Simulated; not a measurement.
Notes on NaIn

```
In Na
1.0
     0.00000    3.71878    3.71878
     3.71878    0.00000    3.71878
     3.71878    3.71878    0.00000
In Na
2 2
Direct
  0.00000 0.00000 0.00000
  0.25000 0.25000 0.25000
  0.50000 0.50000 0.50000
  0.75000 0.75000 0.75000
```

Single point with PBE, no spin polarisation. Cutoff 420 eV, PAW datasets, 8×8×8 Γ-centred k mesh, fermi-dirac filling (width 0.1 eV).

(1) Is it stable against the elements?

(2) What does the stress say?

(3) Is there a gap?

(4) What do density and ELF say about some of the short contacts?

(5) How is the charge shared?

Origin: a database entry at a rescaled volume.

Results:

(1) -0.16 eV an atom against the elements' usual phases (free molecules for gases, crystals otherwise, with no correction for O₂ or N₂), so it is bound against them; other compounds may still compete. Relaxing would lower it.

(2) The pressure is 0.3 GPa (compression positive), so with the atoms held at these fractions the cell is close to zero pressure.

(3) It is a metal, with about 0.75 states/eV a cell as the mean within 0.25 eV of the Fermi level, mostly In p (73 %) and In s (14 %).

(4) In–In at 3.22 Å: least valence density 0.17 e/Å³ and ELF 0.43 there. Na–Na at 3.22 Å: least valence density 0.03 e/Å³ and ELF 0.06 there, so no covalent bond. In–Na at 3.22 Å: least valence density 0.06 e/Å³ and ELF 0.06 there. These are pseudo-fields; inside the PAW spheres they differ from the all-electron ones.

(5) Bader charges in e: Na +0.74, In -0.74. In the mean Na gives up most and In takes most.

Timing: the run behind this (4 atoms in its input) took 26 s (wall time) on one thread (processor not recorded). The program was a development build.
